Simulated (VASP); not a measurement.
# TiS3 (P2_1/m) in VASP: notebook

Aim: see how the results for TiS3 move with the level of theory and the settings. Levels: LDA, LDA+U. Tasks: single point.

Program: VASP 6.6.1. These are calculated values, not measurements. Logs are shortened: lines on timing, memory, paths and dates and some standing lists are left out, and cuts for length are marked.

### Step 1. The structure

The structure is monoclinic, space group P2_1/m (No. 11). Conventional cell: a = 4.948 Å, b = 3.379 Å, c = 8.748 Å, α = 90.00°, β = 97.62°, γ = 90.00°. Ti (site symmetry m) has 8 S at 2.44 to 2.64 Å as nearest neighbours. Around S (site symmetry m) lie 1 S at 2.12 Å. Around S (site symmetry m) lie 4 Ti at 2.44 to 2.64 Å. Around S (site symmetry m) lie 1 S at 2.12 Å.

### Step 2. Single point, LDA

File INCAR:

```
  ALGO = Fast
  EDIFF = 1E-6
  ENCUT = 520
  GGA = CA
  ISIF = 2
  ISMEAR = -1
  LASPH = T
  LCHARG = F
  LREAL = F
  LWAVE = F
  NELM = 60
  PREC = Accurate
  SIGMA = 0.05
```

File KPOINTS:

```
k-points
0
Gamma
  5 6 3
```

File POSCAR:

```
TiS3
1.0
    4.9476000000      0.0000000000      0.0000000000
    0.0000000000      3.3787000000      0.0000000000
   -1.1595383790      0.0000000000      8.6707107643
Ti S
2 6
Direct
    0.7128000000      0.7500000000      0.8490000000
    0.2872000000      0.2500000000      0.1510000000
    0.1117000000      0.7500000000      0.3270000000
    0.8883000000      0.2500000000      0.6730000000
    0.2399000000      0.7500000000      0.9486000000
    0.7601000000      0.2500000000      0.0514000000
    0.5386000000      0.7500000000      0.3236000000
    0.4614000000      0.2500000000      0.6764000000
```

Potentials or basis: VASP PAW LDA potentials, release 64 (Ti_sv, S).

Command:

```bash
$ cat potpaw_LDA.64/Ti_sv/POTCAR potpaw_LDA.64/S/POTCAR > POTCAR
$ mpirun -np 1 vasp_std > vasp.out
```

OUTCAR:

```text
EDIFF = 1E-6
   ENCUT = 520
   GGA = CA
   ISIF = 2
   ISMEAR = -1
   LASPH = T
   LREAL = F
   NELM = 60
   PREC = Accurate

 ion  position               nearest neighbor table
   1  0.713  0.750  0.849-   6 2.44   6 2.44   8 2.49   8 2.49   4 2.52   4 2.52   5 2.60   5 2.64

   2  0.287  0.250  0.151-   5 2.44   5 2.44   7 2.49   7 2.49   3 2.52   3 2.52   6 2.60   6 2.64

   3  0.112  0.750  0.327-   7 2.12   2 2.52   2 2.52
   4  0.888  0.250  0.673-   8 2.12   1 2.52   1 2.52
   5  0.240  0.750  0.949-   2 2.44   2 2.44   1 2.60   1 2.64
   6  0.760  0.250  0.051-   1 2.44   1 2.44   2 2.60   2 2.64
   7  0.539  0.750  0.324-   3 2.12   2 2.49   2 2.49
   8  0.461  0.250  0.676-   4 2.12   1 2.49   1 2.49

  LATTYP: Found a simple monoclinic cell.
 ALAT       =     4.9476000000
 B/A-ratio  =     0.6828967580
 C/A-ratio  =     1.7681097906
 COS(beta)  =    -0.1325504840

  Lattice vectors:

 A1 = (   4.9476000000,   0.0000000000,   0.0000000000)
 A2 = (   0.0000000000,   3.3787000000,   0.0000000000)
 A3 = (  -1.1595383790,   0.0000000000,   8.6707107643)

Analysis of symmetry for initial positions (statically):
=====================================================================
 Subroutine PRICEL returns:
 Original cell was already a primitive cell.

 Routine SETGRP: Setting up the symmetry group for a
 simple monoclinic supercell.

 Subroutine GETGRP returns: Found  4 space group operations
 (whereof  2 operations were pure point group operations)
 out of a pool of  4 trial point group operations.

The static configuration has the point symmetry S_2 .
 The point group associated with its full space group is C_2h.

Analysis of symmetry for dynamics (positions and initial velocities):
=====================================================================
 Subroutine PRICEL returns:
 Original cell was already a primitive cell.

 Routine SETGRP: Setting up the symmetry group for a
 simple monoclinic supercell.

 Subroutine GETGRP returns: Found  4 space group operations
 (whereof  2 operations were pure point group operations)
 out of a pool of  4 trial point group operations.

The dynamic configuration has the point symmetry S_2 .
 The point group associated with its full space group is C_2h.

 Subroutine INISYM returns: Found  4 space group operations
 (whereof  2 operations are pure point group operations),
 and found     1 'primitive' translations

----------------------------------------------------------------------------------------

                                     Primitive cell

  volume of cell :     144.9436

  direct lattice vectors                    reciprocal lattice vectors
     4.947600000  0.000000000  0.000000000     0.202118199  0.000000000  0.027029365
     0.000000000  3.378700000  0.000000000     0.000000000  0.295971823  0.000000000
    -1.159538379  0.000000000  8.670710764     0.000000000  0.000000000  0.115330799

  length of vectors
     4.947600000  3.378700000  8.747900000     0.203917515  0.295971823  0.115330799

  position of ions in fractional coordinates (direct lattice)
     0.712800000  0.750000000  0.849000000
     0.287200000  0.250000000  0.151000000
     0.111700000  0.750000000  0.327000000
     0.888300000  0.250000000  0.673000000
     0.239900000  0.750000000  0.948600000
     0.760100000  0.250000000  0.051400000
     0.538600000  0.750000000  0.323600000
     0.461400000  0.250000000  0.676400000

  ion indices of the primitive-cell ions
   primitive index   ion index
                 1           1
                 2           2
                 3           3
                 4           4
                 5           5
                 6           6
                 7           7
                 8           8

----------------------------------------------------------------------------------------

 KPOINTS: k-points

Automatic generation of k-mesh.
 Grid dimensions read from file:
 generate k-points for:    5    6    3

 Generating k-lattice:

  Cartesian coordinates                     Fractional coordinates (reciprocal lattice)
     0.040423640  0.000000000  0.005405873     0.200000000  0.000000000 -0.000000000
     0.000000000  0.049328637  0.000000000     0.000000000  0.166666667  0.000000000
     0.000000000  0.000000000  0.038443600     0.000000000  0.000000000  0.333333333

  Length of vectors
     0.040783503  0.049328637  0.038443600

  Shift w.r.t. Gamma in fractional coordinates (k-lattice)
     0.000000000  0.000000000  0.000000000

 Subroutine IBZKPT returns following result:
 ===========================================

 Found     32 irreducible k-points:

 Following reciprocal coordinates:
            Coordinates               Weight
  0.000000  0.000000  0.000000      1.000000
  0.200000  0.000000 -0.000000      2.000000
  0.400000  0.000000  0.000000      2.000000
  0.000000  0.166667  0.000000      2.000000
  0.200000  0.166667 -0.000000      4.000000
  0.400000  0.166667  0.000000      4.000000
[... 16 lines left out ...]
  0.000000  0.333333  0.333333      4.000000
  0.200000  0.333333  0.333333      4.000000
 [... further k-points ...]
   k-points           NKPTS =     32   k-points in BZ     NKDIM =     32   number of bands    NBANDS=     36
   number of dos      NEDOS =    301   number of ions     NIONS =      8
   total plane-waves  NPLWV =  78400
   dimension x,y,z NGX =    40 NGY =   28 NGZ =   70
   dimension x,y,z NGXF=    80 NGYF=   56 NGZF=  140
   ions per type =               2   6
   NGX,Y,Z   is equivalent  to a cutoff of  13.44, 13.78, 13.30 a.u.
   NGXF,Y,Z  is equivalent  to a cutoff of  26.88, 27.55, 26.61 a.u.
 SYSTEM =  unknown system
   PREC   = accura    normal or accurate (medium, high low for compatibility)
   ISTART =      0    job   : 0-new  1-cont  2-samecut
   ICHARG =      2    charge: 1-file 2-atom 10-const
   ISPIN  =      1    spin polarized calculation?
   LNONCOLLINEAR =      F non collinear calculations
   LSORBIT =      F    spin-orbit coupling
   LASPH  =      T    aspherical Exc in radial PAW
   ENCUT  =  520.0 eV  38.22 Ry    6.18 a.u.   9.20  6.28 16.27*2*pi/ulx,y,z
   NELM   =     60;   NELMIN=  2; NELMDL= -5     # of ELM steps
   EDIFF  = 0.1E-05   stopping-criterion for ELM
   LREAL  =      F    real-space projection
   EDIFFG = 0.1E-04   stopping-criterion for IOM
   NSW    =      0    number of steps for IOM
   IBRION =     -1    ionic relax: 0-MD 1-quasi-New 2-CG
   NFREE  =      0    steps in history (QN), initial steepest desc. (CG)
   ISIF   =      2    stress and relaxation
   ISYM   =      2    0-nonsym 1-usesym 2-fastsym
   POTIM  = 0.5000    time-step for ionic-motion
   TEBEG  =    0.0;   TEEND  =   0.0 temperature during run
   PSTRESS=    0.0 pullay stress
   NELECT =      60.0000    total number of electrons
   NUPDOWN=      -1.0000    fix difference up-down
   EMIN   =  10.00;   EMAX   =-10.00  energy-range for DOS
   EFERMI =   0.00;   METHOD = LEGACY
   ISMEAR =    -1;   SIGMA  =   0.05  broadening in eV -4-tet -1-fermi 0-gaus
   EFERMI_NEDOS =   21; number of points for ismear=-14 and -15
   IALGO  =     68    algorithm
   IMIX   =      4    mixing-type and parameters
     AMIX     =   0.40;   BMIX     =  1.00
     AMIX_MAG =   1.60;   BMIX_MAG =  1.00
  volume/ion in A,a.u.               =      18.12       122.27
  Fermi-wavevector in a.u.,A,eV,Ry     =   1.220091  2.305638 20.253938  1.488622
  Thomas-Fermi vector in A             =   2.355321
   LORBIT       =      0    0 simple, 1 ext, 2 COOP (PROOUT), +10 PAW based schemes
   GGA     = CA    functional components
   LHFCALC =     F    Hartree Fock is set to
   AEXX    =    0.0000 exact exchange contribution
   IVDW    =     0    specifies the selected vdW correction
   LEPSILON=     F    determine dielectric tensor
   LRPA    =     F    only Hartree local field effects (RPA)
 non-spin polarized calculation
 RMM-DIIS sequential band-by-band and
  energy-cutoff  :      520.00
  volume of cell :      144.94
 maximum number of plane-waves:      3921
 NGX is ok and might be reduce to    40
   NGX = 19   NGY = 13   NGZ = 33

 number of electron      60.0000004 magnetization

 Free energy of the ion-electron system (eV)
  ---------------------------------------------------
  ext. energy  EPLUGINS =         0.00000000
  ---------------------------------------------------
  free energy    TOTEN  =       -53.72185729 eV

  energy without entropy =      -53.71877050  energy(sigma->0) =      -53.72031389

 E-fermi :   5.9294     XC(G=0): -10.6261

 val. band max:        5.8100754672   @ k =   0.0000   0.0000   0.0000
 cond. band min:       6.0126767805   @ k =   0.0000   0.0000   0.3333
 fundamental gap:      0.2026013133
 Fermi energy:         5.9293734651

 k-point     1 :       0.0000    0.0000    0.0000
  band No.  band energies     occupation
      1     -50.6182      2.00000
      2     -50.6165      2.00000
      3     -27.3583      2.00000
      4     -27.3413      2.00000
      5     -27.2861      2.00000
      6     -27.2817      2.00000
[... 28 lines left out ...]
     35       8.3675      0.00000
     36       8.5740      0.00000

 k-point     2 :       0.2000    0.0000   -0.0000
  band No.  band energies     occupation
      1     -50.6180      2.00000
      2     -50.6167      2.00000
      3     -27.3568      2.00000
      4     -27.3430      2.00000
      5     -27.2856      2.00000
      6     -27.2821      2.00000
[... 28 lines left out ...]
     35       8.3483      0.00000
     36       8.5006      0.00000

 k-point     3 :       0.4000    0.0000    0.0000
  band No.  band energies     occupation
      1     -50.6176      2.00000
      2     -50.6171      2.00000
      3     -27.3526      2.00000
      4     -27.3474      2.00000
      5     -27.2845      2.00000
      6     -27.2832      2.00000
[... 28 lines left out ...]
     35       7.5357      0.00000
     36       7.9375      0.00000

 k-point     4 :       0.0000    0.1667    0.0000
  band No.  band energies     occupation
      1     -50.6161      2.00000
      2     -50.6147      2.00000
      3     -27.3521      2.00000
      4     -27.3385      2.00000
      5     -27.3129      2.00000
      6     -27.3104      2.00000
[... 28 lines left out ...]
     35       8.2889      0.00000
     36       8.4832      0.00000

 k-point     5 :       0.2000    0.1667   -0.0000
  band No.  band energies     occupation
      1     -50.6160      2.00000
      2     -50.6148      2.00000
      3     -27.3507      2.00000
      4     -27.3396      2.00000
      5     -27.3129      2.00000
      6     -27.3107      2.00000
[... 655 lines left out ...]
 k-point    22 :      -0.2000    0.1667    0.3333
  band No.  band energies     occupation
      1     -50.6160      2.00000
      2     -50.6148      2.00000
      3     -27.3507      2.00000
      4     -27.3396      2.00000
      5     -27.3129      2.00000
      6     -27.3107      2.00000
[... 28 lines left out ...]
     35       8.1494      0.00000
     36       8.1878      0.00000

 k-point    23 :       0.0000    0.3333    0.3333
  band No.  band energies     occupation
      1     -50.6119      2.00000
      2     -50.6111      2.00000
      3     -27.3708      2.00000
      4     -27.3678      2.00000
      5     -27.3384      2.00000
      6     -27.3289      2.00000
[... 28 lines left out ...]
     35       8.2745      0.00000
     36       8.4063      0.00000

 k-point    24 :       0.2000    0.3333    0.3333
  band No.  band energies     occupation
      1     -50.6118      2.00000
      2     -50.6112      2.00000
      3     -27.3703      2.00000
      4     -27.3678      2.00000
      5     -27.3378      2.00000
      6     -27.3300      2.00000
[... 28 lines left out ...]
     35       8.1968      0.00000
     36       9.1128      0.00000

 [... further k-points ...]

------------------------ aborting loop because EDIFF is reached ----------------------------------------

  FORCE on cell =-STRESS in cart. coord.  units (eV):
  Direction    XX          YY          ZZ          XY          YZ          ZX
  --------------------------------------------------------------------------------------
  -------------------------------------------------------------------------------------
  Total       -8.3303807     -3.7743366     -3.3779141      0.0000000      0.0000000      0.4411697
  in kB      -92.0823767    -41.7207688    -37.3387927      0.0000000      0.0000000      4.8766025
  external PRESSURE =     -57.0473127 kB  Pullay stress =       0.0000000 kB

 VOLUME and BASIS-vectors are now :
 -----------------------------------------------------------------------------
  energy-cutoff  :      520.00
  volume of cell :      144.94
      direct lattice vectors                 reciprocal lattice vectors
     4.947600000  0.000000000  0.000000000     0.202118199  0.000000000  0.027029365
     0.000000000  3.378700000  0.000000000     0.000000000  0.295971823  0.000000000
    -1.159538379  0.000000000  8.670710764     0.000000000  0.000000000  0.115330799

 POSITION                                       TOTAL-FORCE (eV/Angst)
 -----------------------------------------------------------------------------------
      2.54220      2.53402      7.36143         0.191363      0.000000     -0.608714
      1.24586      0.84467      1.30928        -0.191363     -0.000000      0.608714
      0.17348      2.53402      2.83532         1.258424      0.000000     -0.412011
      3.61458      0.84467      5.83539        -1.258424      0.000000      0.412011
      0.08699      2.53402      8.22504        -0.094762      0.000000      0.079992
      3.70107      0.84467      0.44567         0.094762      0.000000     -0.079992
      2.28955      2.53402      2.80584        -1.119641      0.000000     -0.279494
      1.49851      0.84467      5.86487         1.119641      0.000000      0.279494
 -----------------------------------------------------------------------------------
    total drift:                               -0.000000      0.000000      0.000000

  FREE ENERGIE OF THE ION-ELECTRON SYSTEM (eV)
  ---------------------------------------------------
  free  energy   TOTEN  =       -53.7218572924 eV

  energy  without entropy=      -53.7187704972  energy(sigma->0) =      -53.72031389
```

Run time: 3.9 min. Hardware: 1 thread of Intel Xeon 6975P-C (Granite Rapids), shared host; peak memory 0.29 GiB.

What came out:

* Free energy: -53.7219 eV
* Pressure: -5.7 GPa
* Largest force: 1.324 eV/Å
* Band gap on the k mesh: 0.20 eV, indirect (least direct gap 0.22 eV)

Forces on the atoms (eV/Å):
```
Ti   0.191  0.000 -0.609
Ti  -0.191  0.000  0.609
S    1.258  0.000 -0.412
S   -1.258  0.000  0.412
S   -0.095  0.000  0.080
S    0.095  0.000 -0.080
S   -1.120  0.000 -0.279
S    1.120  0.000  0.279
```

Caveat: an odd mesh through Γ misses points on the zone boundary, where band edges often lie; forces of over 1 eV/Å show positions far from the minimum, so gaps and moduli don't describe the material at rest.

### Step 3. Single point, LDA+U

Edit INCAR of step 2 so:

```diff
@@ -8,2 +8,9 @@
   LCHARG = F
+  LDAU = T
+  LDAUJ = 0 0
+  LDAUL = 2 -1
+  LDAUPRINT = 1
+  LDAUTYPE = 2
+  LDAUU = 2 0
+  LMAXMIX = 4
   LREAL = F
```

KPOINTS is that of step 2.

POSCAR is that of step 2.

Potentials or basis: VASP PAW LDA potentials, release 64 (Ti_sv, S).

Command:

```bash
$ cat potpaw_LDA.64/Ti_sv/POTCAR potpaw_LDA.64/S/POTCAR > POTCAR
$ mpirun -np 1 vasp_std > vasp.out
```

Run time: 3.5 min. Hardware: 1 thread of Intel Xeon 6975P-C (Granite Rapids), shared host; peak memory 0.28 GiB.

Results (log left out):

```
Free energy            : -50.7231 eV
Pressure               : -3.9 GPa
Largest force          : 1.209 eV/Å
Band gap on the k mesh : 0.37 eV, indirect (least direct gap 0.39 eV)
```

Forces in eV/Å, atoms in the order of the input:
```
Ti   0.197  0.000 -0.581
Ti  -0.197  0.000  0.581
S    1.167  0.000 -0.316
S   -1.167  0.000  0.316
S   -0.111  0.000  0.004
S    0.111  0.000 -0.004
S   -1.023  0.000 -0.176
S    1.023  0.000  0.176
```

Stress tensor (GPa, compression positive):
```
-7.59  0.00  0.50
 0.00 -2.02  0.00
 0.50  0.00 -2.05
```

Levels at points of the mesh, in eV from the valence-band top:
```
           k point  band 27  band 28  band 29  band 30  band 31  band 32  band 33  band 34
(0.00, 0.00, 0.00)    -0.54    -0.39    -0.09     0.00     0.47     0.80     2.27     2.32
(0.00, 0.50, 0.00)    -2.22    -2.22    -1.14    -1.14     2.04     2.04     2.18     2.18
```

Eigenvalues of the final occupation matrices:
```csv
site,spin,trace,eigenvalues
site 1 d,1,0.92,0.08 0.17 0.20 0.22 0.24
site 1 d,2,0.92,0.08 0.17 0.20 0.22 0.24
site 2 d,1,0.92,0.08 0.17 0.20 0.22 0.24
site 2 d,2,0.92,0.08 0.17 0.20 0.22 0.24
```

Caveat: an odd mesh through Γ misses points on the zone boundary, where band edges often lie; forces of over 1 eV/Å show positions far from the minimum, so gaps and moduli don't describe the material at rest.
